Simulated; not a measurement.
SiGe:

```
CELL_PARAMETERS angstrom
3.90445 0.00000 0.00000
-1.95223 3.38135 0.00000
0.00000 0.00000 6.45078
ATOMIC_POSITIONS crystal
Ge 0.33333 0.66667 0.00039
Ge 0.66667 0.33333 0.50039
Si 0.33333 0.66667 0.37461
Si 0.66667 0.33333 0.87461
```

The cell comes from a database or a generator and needn't be the stable form of this composition.

```yaml
Program: an electronic-structure code
Task: single point
Functional: PBEsol
Potentials_or_basis: built-in PAW
Cutoff: "420 eV (not typed: the program's choice for these potentials)"
k_mesh: 8 × 8 × 4
Occupations: fermi-dirac, width 0.05 eV
Spin: no spin polarisation
```

On this cell: pressure -0.3 GPa; largest force 0.011 eV/Å; band gap on the k mesh 0.35 eV, indirect (least direct gap 0.40 eV).

The same run follows on a disturbed copy (atoms moved at random, drawn with an rms of 0.05 Å):

```
CELL_PARAMETERS angstrom
3.90445 0.00000 0.00000
-1.95223 3.38135 0.00000
0.00000 0.00000 6.45078
ATOMIC_POSITIONS crystal
Ge 0.31957 0.65814 0.99463
Ge 0.65696 0.32874 0.50129
Si 0.34568 0.67279 0.37556
Si 0.68622 0.33975 0.86965
```

**Question.** What does the disturbed cell give?

**Answer.** The energy moves by +32.1 meV/atom; pressure 0.1 GPa; largest force 1.588 eV/Å; band gap on the k mesh 0.15 eV, indirect (least direct gap 0.24 eV).

Forces in eV/Å, atoms in the order of the input:
```
Ge   1.340  0.711  0.471
Ge   0.737  0.400 -0.250
Si  -0.740 -0.411 -0.384
Si  -1.337 -0.700  0.163
```

Stress tensor (GPa, compression positive):
```
 0.61  0.68  2.00
 0.68 -0.02  1.06
 2.00  1.06 -0.28
```

Caveats: the PAW data sets come from PBE, with cores solved anew for the run's functional, which leaves a small shift of forces and pressure.

A k mesh can miss the band edges.

Time and hardware: of two timed runs behind this (PBEsol single point; inputs of 4 atoms), the shorter took 3.6 s of wall time and the longer 12 s, on one thread of Intel Xeon at 2.3 GHz. Launch command: `dft run input.yaml --threads 1 --pin off --max-ram 3584MiB --backend cpu --events-out ev --progress --plain --runs-dir out`. The hosts were shared with other jobs. The program was a development build.
